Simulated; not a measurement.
**Diffusion barrier of Ag in AlP**

How high is the barrier in AlP when interstitial Ag hops to an equivalent place? Supercell of 32 sites with charge +1; relaxed ends, then a climbing-image band.

Program: an electronic-structure code. Level of theory: DFT PBEsol, scalar-relativistic, plane waves, PAW. These are calculated values, not measurements.

2 further runs of the same task are left out: 2 set aside as unsound or not needed.

**1. The structure to begin with**

The structure is cubic, space group F-43m (No. 216). Conventional cell: a = 5.471 Å, b = 5.471 Å, c = 5.471 Å, α = 90.00°, β = 90.00°, γ = 90.00°. Al (site symmetry -43m) is surrounded by 4 P at 2.37 Å. P (site symmetry -43m) has 4 Al at 2.37 Å as nearest neighbours.

As a file:

```cif
data_structure
_symmetry_space_group_name_H-M 'F-43m'
_symmetry_Int_Tables_number 216
_cell_length_a 5.4711
_cell_length_b 5.4711
_cell_length_c 5.4711
_cell_angle_alpha 90.000
_cell_angle_beta 90.000
_cell_angle_gamma 90.000
_cell_volume 163.77
loop_
_atom_site_label
_atom_site_type_symbol
_atom_site_symmetry_multiplicity
_atom_site_Wyckoff_symbol
_atom_site_fract_x
_atom_site_fract_y
_atom_site_fract_z
_atom_site_occupancy
Al1 Al 4 a 0.00000 0.00000 0.00000 1
P1 P 4 c 0.25000 0.25000 0.25000 1
```

It goes back to an entry of the Materials Project.

It is the result of an earlier relaxation at this level (volume 20.47 Å³/atom; gap on the mesh: 1.45 eV).

**2. The defect cell, relaxed**

The supercell's rows are 1 -3 1; -3 1 1; 1 1 -3 in vectors of the relaxed cell. Atom 33 is the Ag that will move.

Input file input.yaml:

```yaml
crystal:
  lattice:
    - [-5.4711284545, 5.4711284545, -5.4711284545]
    - [5.4711284545, -5.4711284545, -5.4711284545]
    - [-5.4711284545, -5.4711284545, 5.4711284545]
  atoms:
    - { symbol: Al, position: [0.5, 0.25, 0.25] }
    - { symbol: Al, position: [0.25, 0.25, 0.5] }
    - { symbol: Al, position: [0.0, 0.25, 0.75] }
    - { symbol: Al, position: [0.75, 0.0, 0.25] }
    - { symbol: Al, position: [0.75, 0.25, 0.0] }
    - { symbol: Al, position: [0.5, 0.0, 0.5] }
    - { symbol: Al, position: [0.25, 0.0, 0.75] }
    - { symbol: Al, position: [0.0, 0.75, 0.25] }
    - { symbol: Al, position: [1.0, 1.0, 1.0] }
    - { symbol: Al, position: [0.75, 0.75, 0.5] }
    - { symbol: Al, position: [0.5, 0.75, 0.75] }
    - { symbol: Al, position: [0.25, 0.5, 0.25] }
    - { symbol: Al, position: [0.25, 0.75, 0.0] }
    - { symbol: Al, position: [0.0, 0.5, 0.5] }
    - { symbol: Al, position: [0.75, 0.5, 0.75] }
    - { symbol: Al, position: [0.5, 0.5, 0.0] }
    - { symbol: P, position: [0.5, 0.0, 0.25] }
    - { symbol: P, position: [0.25, 0.0, 0.5] }
    - { symbol: P, position: [0.0, 0.0, 0.75] }
    - { symbol: P, position: [0.75, 0.75, 0.25] }
    - { symbol: P, position: [0.75, 0.0, 0.0] }
    - { symbol: P, position: [0.5, 0.75, 0.5] }
    - { symbol: P, position: [0.25, 0.75, 0.75] }
    - { symbol: P, position: [0.0, 0.5, 0.25] }
    - { symbol: P, position: [0.0, 0.75, 0.0] }
    - { symbol: P, position: [0.75, 0.5, 0.5] }
    - { symbol: P, position: [0.5, 0.5, 0.75] }
    - { symbol: P, position: [0.25, 0.25, 0.25] }
    - { symbol: P, position: [0.25, 0.5, 0.0] }
    - { symbol: P, position: [0.0, 0.25, 0.5] }
    - { symbol: P, position: [0.75, 0.25, 0.75] }
    - { symbol: P, position: [0.5, 0.25, 0.0] }
    - { symbol: Ag, position: [0.4987068406, 0.4932566935, 0.5041810877] }
total_charge: 1
basis:
  ecutwfc: 420
  xc_grid: 2
kpoints:
  mp_grid: { grid: [2, 2, 2], shift: [0.5, 0.5, 0.5] }
hamiltonian:
  xc: pbesol
scf:
  occupations: { method: gaussian, width: 0.02 }
output:
  forces: true
  stress: false
  eigenvalues: true
relax:
  adjacent_minimum: "off"
  f_tol: 0.02
  max_steps: 60
```

Command:

```
dft run input.yaml --threads 4 --pin off --max-ram 8192MiB --backend cpu --events-out ev --progress --plain --runs-dir out
```

What it wrote, shortened:

```text
Warning: RAYON_NUM_THREADS=4 ignored (pool sized by the plan → 4); use --threads N
[...]
Pseudopotentials: kind: paw
Pseudopotential: Al, paw, valence charge 3, recommended cutoff 420 eV (normal), Al.paw
Pseudopotential: P, paw, valence charge 5, recommended cutoff 420 eV (normal), P.paw
Pseudopotential: Ag, paw, valence charge 19, recommended cutoff 420 eV (normal), Ag.paw
Functional definition: PBEsol
[...]
Crystal: 33 atoms, lattice volume = 655.075 Å³
Basis set: ecut = 420 eV, 12839 PW (Γ), exchange–correlation on 128×128×128 points (8 copies of the dense FFT grid, shifted against one another)
Bands: 106, of which v1, the nominal top of the filled ones, is band 73 counted from 1 (72 counted from 0)
Symmetry: 1 space group operations
Space group: P1 (ITA 1), of the structure as read, at distance tolerance 8.7e-5 Å
k-points: 4 of 8 (time reversal used)
[...]
SCF iter   1: F=—  HF=-27778.578819 eV  |F-HF|=—  |Δ(HF+E_count)|=         —  Δρ=1.14e-2  dr2=2.05e0  ethr=1.77e-3  ⟨swp⟩=8.2  Hψ=2253  notcnv=0  defer=55
[...]
relax step   1: F+E_penalty+E_count = -27778.13151823 eV  Δ(F+E_penalty+E_count) = +0.000e0 eV  max|allowed force component| = 1.350e0 eV/Å  Δτ_max = 0.0000 Å  (6 SCF iters, dr2 threshold 1.00e-5 eV, accepted)
[...]
relax step   4: F+E_penalty+E_count = -27778.77162158 eV  Δ(F+E_penalty+E_count) = -3.621e-3 eV  max|allowed force component| = 5.212e-3 eV/Å  Δτ_max = 0.0446 Å  (5 SCF iters, dr2 threshold 9.60e-7 eV, accepted)
[...]
relax step   5: F+E_penalty+E_count = -27778.77162168 eV  Δ(F+E_penalty+E_count) = -9.785e-8 eV  max|allowed force component| = 5.243e-3 eV/Å  Δτ_max = 0.0000 Å  (3 SCF iters, accepted)
SCF converged after 3 iterations
Free energy (F): -27778.771622 eV
[...]
E sigma→0 (E₀):  -27778.771622 eV
Fermi energy:    6.262028 eV
[...]
--- Forces (eV/Å), atoms counted from 1 ---
  atom   1  Al    -0.00035650     0.00090858    -0.00024341
  atom   2  Al     0.00071167     0.00120906     0.00091162
  atom   3  Al     0.00148499    -0.00008851     0.00024900
```

**3. More of the same log: Ag interstitial, charge +1, atoms relaxed**

Output, continued, shortened:

```text
  atom   4  Al     0.00059824    -0.00097552    -0.00043076
  atom   5  Al     0.00059502     0.00085698    -0.00076857
  atom   6  Al     0.00035465    -0.00080390    -0.00024946
  atom   7  Al     0.00057374     0.00107235    -0.00072095
  atom   8  Al    -0.00058594    -0.00008152    -0.00139878
  atom   9  Al     0.00093307     0.00054153     0.00042735
  atom  10  Al     0.00152083    -0.00107196    -0.00241221
  atom  11  Al     0.00249635    -0.00199161    -0.00252072
[...]
--- Band table (eV) ---
[...]
--- Relaxed structure (5 steps of the walk, 5 accepted, 0 SCFs on fresh bases) ---
  F+E_penalty+E_count = -27778.77162168 eV   max|allowed force component| = 5.243e-3 eV/Å
  atoms:
    - { symbol: Al, position: [0.4999516598166801, 0.24342407647512043, 0.24377324342909445] }
    - { symbol: Al, position: [0.2436141840700995, 0.24345009376276103, 0.5001533236305818] }
[...]
    - { symbol: P, position: [0.24949931802849276, 0.7512459578851055, 0.7514212112645056] }
    - { symbol: P, position: [-0.0018279518410259793, 0.4998995356369121, 0.2488336943614653] }
    - { symbol: P, position: [0.001835813425805466, 0.7502113759451352, 0.0019308793128426371] }
    - { symbol: P, position: [0.7612933386577788, 0.4998199740268666, 0.5001211149321175] }
    - { symbol: P, position: [0.4999658271675226, 0.49982090558882186, 0.7615550232894298] }
    - { symbol: P, position: [0.2386031072744919, 0.2384582766540278, 0.23875821351391568] }
    - { symbol: P, position: [0.24863526369536024, 0.49989652791349604, -0.0016486903272969061] }
    - { symbol: P, position: [-0.0019021532047905354, 0.2483535031714662, 0.5000743973871646] }
    - { symbol: P, position: [0.7513608786973619, 0.24933134541919424, 0.7514541804741157] }
    - { symbol: P, position: [0.4999792565819788, 0.24836900365755063, -0.0017005469625207409] }
    - { symbol: Ag, position: [0.4999282839141656, 0.4996273886789052, 0.500194365579727] }
```

Wall time 46 s (4 threads of Arm Neoverse V2, shared host); peak memory 1.6 GiB.

Relaxation path:

```csv
step,energy from step 1 (eV/cell),largest force component (eV/Å)
1,0.0000,1.3498
2,-0.5999,0.3014
3,-0.6365,0.1240
4,-0.6401,0.0052
5,-0.6401,0.0052
```

Step 1 is the start. Step 5 solves the same geometry again.

The largest move, 0.11 Å, is shared by several atoms, P27 among them.

**4. The band, a jump of 3.87 Å**

The first end is the relaxed cell above; the second is its image under a symmetry operation of the host.

Input file input.yaml:

```yaml
crystal:
  lattice:
    - [-5.4711284545, 5.4711284545, -5.4711284545]
    - [5.4711284545, -5.4711284545, -5.4711284545]
    - [-5.4711284545, -5.4711284545, 5.4711284545]
  atoms:
    - { symbol: Al, position: [0.4999897411, 0.2436036367, 0.2436512661] }
    - { symbol: Al, position: [0.2436522654, 0.243629654, 0.5000313463] }
    - { symbol: Al, position: [8.11325e-05, 0.250052314, 0.75004919] }
    - { symbol: Al, position: [0.749965422, -3.68058e-05, 0.2498996464] }
    - { symbol: Al, position: [0.7500749369, 0.2500970099, 2.83364e-05] }
    - { symbol: Al, position: [0.4999973782, 0.0103253768, 0.500009651] }
    - { symbol: Al, position: [0.2499453574, 3.57324e-05, 0.7499776019] }
    - { symbol: Al, position: [-7.15126e-05, 0.7499878194, 0.249967151] }
    - { symbol: Al, position: [0.9895434145, 0.9894911101, 0.9895789381] }
    - { symbol: Al, position: [0.7563677847, 0.7563102369, 0.5000209684] }
    - { symbol: Al, position: [0.4999957672, 0.7562881965, 0.7563877372] }
    - { symbol: Al, position: [0.2436230218, 0.4999321233, 0.2436482521] }
    - { symbol: Al, position: [0.2500579251, 0.7500249486, -5.21947e-05] }
    - { symbol: Al, position: [0.0104286409, 0.4999452458, 0.5000238532] }
    - { symbol: Al, position: [0.7563414702, 0.4999732468, 0.7563830395] }
    - { symbol: Al, position: [0.4999881907, 0.4999205368, 0.0104822335] }
    - { symbol: P, position: [0.5000183085, -0.0018537857, 0.2486608884] }
    - { symbol: P, position: [0.2486062241, -0.0018751909, 0.4999515393] }
    - { symbol: P, position: [0.0017967549, 0.0018574419, 0.7505034447] }
    - { symbol: P, position: [0.7513198933, 0.7513787301, 0.2495402293] }
    - { symbol: P, position: [0.7504489086, 0.0018849856, 0.0017597622] }
    - { symbol: P, position: [0.5000026218, 0.7612006599, 0.5000008624] }
    - { symbol: P, position: [0.2495373993, 0.7514255181, 0.7512992339] }
    - { symbol: P, position: [-0.0017898705, 0.5000790958, 0.248711717] }
    - { symbol: P, position: [0.0018738947, 0.7503909361, 0.0018089019] }
    - { symbol: P, position: [0.76133142, 0.4999995342, 0.4999991376] }
    - { symbol: P, position: [0.5000039085, 0.5000004658, 0.7614330459] }
    - { symbol: P, position: [0.2386411886, 0.2386378368, 0.2386362361] }
    - { symbol: P, position: [0.248673345, 0.5000760881, -0.0017706677] }
    - { symbol: P, position: [-0.0018640719, 0.2485330634, 0.49995242] }
    - { symbol: P, position: [0.75139896, 0.2495109056, 0.7513322031] }
    - { symbol: P, position: [0.5000173379, 0.2485485638, -0.0018225243] }
    - { symbol: Ag, position: [0.4999663652, 0.4998069489, 0.5000723882] }
total_charge: 1
basis:
  ecutwfc: 420
  xc_grid: 2
kpoints:
  mp_grid: { grid: [2, 2, 2], shift: [0.5, 0.5, 0.5] }
hamiltonian:
  xc: pbesol
scf:
  occupations: { method: gaussian, width: 0.02 }
output:
  forces: true
neb:
  images: 3
  f_tol: 0.05
  max_iterations: 70
  order_check: false
  final_atoms:
    - { symbol: Al, position: [0.499965422, 0.2499631942, 0.2498996464] }
    - { symbol: Al, position: [0.2499973782, 0.2603253768, 0.500009651] }
    - { symbol: Al, position: [-5.46426e-05, 0.2500357324, 0.7499776019] }
    - { symbol: Al, position: [0.7499284874, -1.21806e-05, 0.249967151] }
    - { symbol: Al, position: [0.7395434145, 0.2394911101, -0.0104210619] }
    - { symbol: Al, position: [0.5063677847, 0.0063102369, 0.5000209684] }
    - { symbol: Al, position: [0.2499957672, 0.0062881965, 0.7563877372] }
    - { symbol: Al, position: [-0.0063769782, 0.7499321233, 0.2436482521] }
    - { symbol: Al, position: [1.0000579251, 1.0000249486, 0.9999478053] }
    - { symbol: Al, position: [0.7604286409, 0.7499452458, 0.5000238532] }
    - { symbol: Al, position: [0.5063414702, 0.7499732468, 0.7563830395] }
    - { symbol: Al, position: [0.2499897411, 0.4936036367, 0.2436512661] }
    - { symbol: Al, position: [0.2499881907, 0.7499205368, 0.0104822335] }
    - { symbol: Al, position: [-0.0063477346, 0.493629654, 0.5000313463] }
    - { symbol: Al, position: [0.7500811325, 0.500052314, 0.75004919] }
    - { symbol: Al, position: [0.5000749369, 0.5000970099, 2.83364e-05] }
    - { symbol: P, position: [0.5013198933, 0.0013787301, 0.2495402293] }
    - { symbol: P, position: [0.2500026218, 0.0112006599, 0.5000008624] }
    - { symbol: P, position: [-0.0004626007, 0.0014255181, 0.7512992339] }
    - { symbol: P, position: [0.7482101295, 0.7500790958, 0.248711717] }
    - { symbol: P, position: [0.7518738947, 0.0003909361, 0.0018089019] }
    - { symbol: P, position: [0.51133142, 0.7499995342, 0.4999991376] }
    - { symbol: P, position: [0.2500039085, 0.7500004658, 0.7614330459] }
    - { symbol: P, position: [-0.0113588114, 0.4886378368, 0.2386362361] }
    - { symbol: P, position: [-0.001326655, 0.7500760881, -0.0017706677] }
    - { symbol: P, position: [0.7481359281, 0.4985330634, 0.49995242] }
    - { symbol: P, position: [0.50139896, 0.4995109056, 0.7513322031] }
    - { symbol: P, position: [0.2500183085, 0.2481462143, 0.2486608884] }
    - { symbol: P, position: [0.2500173379, 0.4985485638, -0.0018225243] }
    - { symbol: P, position: [-0.0013937759, 0.2481248091, 0.4999515393] }
    - { symbol: P, position: [0.7517967549, 0.2518574419, 0.7505034447] }
    - { symbol: P, position: [0.5004489086, 0.2518849856, 0.0017597622] }
    - { symbol: Ag, position: [0.2499663652, 0.7498069489, 0.5000723882] }
```

Command:

```
dft run input.yaml --threads 4 --pin off --max-ram 8192MiB --backend cpu --events-out ev --progress --plain --runs-dir out
```

What it wrote, shortened:

```text
Warning: neb: disabling space-group detection — the band's intermediate images generally break the endpoint symmetry, so no spatial operation reduces the k-mesh or symmetrises the density, except that a semilocal band can use its path's symmetry ahead of convergence; time reversal is [...]
Warning: RAYON_NUM_THREADS=4 ignored (pool sized by the plan → 4); use --threads N
[...]
Pseudopotentials: kind: paw
Pseudopotential: Al, paw, valence charge 3, recommended cutoff 420 eV (normal), Al.paw
Pseudopotential: P, paw, valence charge 5, recommended cutoff 420 eV (normal), P.paw
Pseudopotential: Ag, paw, valence charge 19, recommended cutoff 420 eV (normal), Ag.paw
Functional definition: PBEsol
[...]
parallel-image band execution: 3 concurrent image workers
NEB image 0
Crystal: 33 atoms, lattice volume = 655.075 Å³
Basis set: ecut = 420 eV, 12839 PW (Γ), exchange–correlation on 128×128×128 points (8 copies of the dense FFT grid, shifted against one another)
Bands: 106, of which v1, the nominal top of the filled ones, is band 73 counted from 1 (72 counted from 0)
Symmetry: 1 space group operations
k-points: 4 of 8 (time reversal used)
[...]
SCF iter   1: F=—  HF=-27779.209761 eV  |F-HF|=—  |Δ(HF+E_count)|=         —  Δρ=1.15e-2  dr2=1.97e0  ethr=1.77e-3  ⟨swp⟩=8.5  Hψ=2231  notcnv=0  defer=45
[...]
NSCF: frozen V_eff on 4 k-points
NEB image 4
[...]
NSCF: frozen V_eff on 4 k-points
NEB end point (image 0): max|allowed force component| = 5.247e-3 eV/Å (the criterion of neb.relax_end_points is 1.000e-2)
NEB end point (image 4): max|allowed force component| = 5.247e-3 eV/Å (the criterion of neb.relax_end_points is 1.000e-2)
NEB image 1
[...]
NEB image 2
[...]
SCF iter   7: F=—  HF=-27756.851547 eV  |F-HF|=—  |Δ(HF+E_count)|=   1.92e-4  Δρ=7.62e-6  dr2=6.16e-7  ethr=8.08e-9  ⟨swp⟩=2.0  Hψ=704  notcnv=0  defer=110
```

**5. The output, continued: climbing-image band for the jump of Ag by 3.87 Å**

Output, continued, shortened:

```text
SCF iter   8: F=-27756.851547 eV  HF=-27756.851547 eV  |F-HF|=3.33e-9  |Δ(HF+E_count)|=   2.32e-7  Δρ=2.20e-6  dr2=4.55e-8  ethr=6.85e-11  ⟨swp⟩=5.5  Hψ=1471  notcnv=0
[...]
NEB image 3
[...]
NEB iter   1: max|band force component| = 7.261e1 eV/Å  barrier→ = 21.9201 eV  barrier← = 21.9201 eV  Δτ_max = 0.2000 Å  (40 SCF iters)
[...]
NEB iter   3: max|band force component| = 1.603e1 eV/Å  barrier→ = 4.0825 eV  barrier← = 4.0825 eV  Δτ_max = 0.1954 Å  (22 SCF iters)
[...]
NEB iter   5: max|band force component| = 3.819e0 eV/Å  barrier→ = 0.9597 eV  barrier← = 0.9597 eV  Δτ_max = 0.1950 Å  (22 SCF iters)
[...]
NEB iter   7: max|band force component| = 1.144e0 eV/Å  barrier→ = 0.5299 eV  barrier← = 0.5299 eV  Δτ_max = 0.0964 Å  (19 SCF iters)
[...]
NEB iter   9: max|band force component| = 2.244e-1 eV/Å  barrier→ = 0.5340 eV  barrier← = 0.5340 eV  CI = image 3  Δτ_max = 0.1968 Å  (18 SCF iters)
NEB iter  10: max|band force component| = 1.180e0 eV/Å  barrier→ = 0.5376 eV  barrier← = 0.5376 eV  CI = image 1  Δτ_max = 0.1003 Å  (21 SCF iters)
NEB iter  11: max|band force component| = 1.235e-1 eV/Å  barrier→ = 0.5368 eV  barrier← = 0.5368 eV  CI = image 1  Δτ_max = 0.0349 Å  (19 SCF iters)
NEB image 1
[...]
SCF iter   5: F=-27778.235704 eV  HF=-27778.235704 eV  |F-HF|=1.04e-8  |Δ(HF+E_count)|=   4.61e-7  Δρ=3.10e-6  dr2=7.30e-8  ethr=6.85e-11  ⟨swp⟩=4.0  Hψ=1827  notcnv=0
[...]
NEB image 2
```

**6. More of the same log: climbing-image band for the jump of Ag by 3.87 Å**

Output, continued, shortened:

```text
[...]
SCF iter   1: F=—  HF=-27778.554895 eV  |F-HF|=—  |Δ(HF+E_count)|=         —  Δρ=7.97e-4  dr2=2.36e-3  ethr=1.40e-6  ⟨swp⟩=6.0  Hψ=2202  notcnv=0  defer=4
[...]
NEB image 3
[...]
SCF iter   5: F=-27778.237788 eV  HF=-27778.237788 eV  |F-HF|=8.95e-9  |Δ(HF+E_count)|=   6.10e-8  Δρ=2.02e-6  dr2=2.81e-8  ethr=6.85e-11  ⟨swp⟩=5.0  Hψ=1461  notcnv=0
[...]
NEB image 2
NSCF: frozen V_eff on 4 k-points
NEB image 3
NSCF: frozen V_eff on 4 k-points
NEB image 1
NSCF: frozen V_eff on 4 k-points
[...]
NEB iter  12: max|band force component| = 4.743e-2 eV/Å  barrier→ = 0.5359 eV  barrier← = 0.5359 eV  CI = image 1  Δτ_max = 0.0000 Å  (16 SCF iters)
SCF converged after 5 iterations
Free energy (F): -27778.235704 eV
[...]
E sigma→0 (E₀):  -27778.235704 eV
Fermi energy:    6.236350 eV
[...]
--- Forces (eV/Å), atoms counted from 1 ---
  atom   1  Al    -0.00006340    -0.00258648    -0.00122667
[...]
    - { symbol: P, position: [0.25253976587655924, 0.7532116873005417, 0.7513084974128544] }
    - { symbol: P, position: [0.001236455204087189, 0.501908826086765, 0.24870079907835754] }
    - { symbol: P, position: [0.0020963273314764663, 0.751244436143781, -0.00022105397403926474] }
    - { symbol: P, position: [0.7521281427471882, 0.5019171723750868, 0.500004857624181] }
    - { symbol: P, position: [0.5104578969456779, 0.5020608191393083, 0.7644031813650602] }
    - { symbol: P, position: [0.24605906350861265, 0.23766142248799804, 0.2356062126070348] }
    - { symbol: P, position: [0.2485884835131572, 0.5019202622968988, -0.01428338302842734] }
    - { symbol: P, position: [0.001059589082268636, 0.2504933034855984, 0.500004796962838] }
    - { symbol: P, position: [0.7526799005140514, 0.2524429727594467, 0.7503546926794837] }
    - { symbol: P, position: [0.5023223091704387, 0.25147006040898484, 0.0002306140766289433] }
    - { symbol: Ag, position: [0.37142653159664435, 0.5016181325356857, 0.500003964866569] }
```

Wall time 6.6 min (4 threads of Arm Neoverse V2, shared host); peak memory 2.5 GiB.

[end of part 1 of 2]
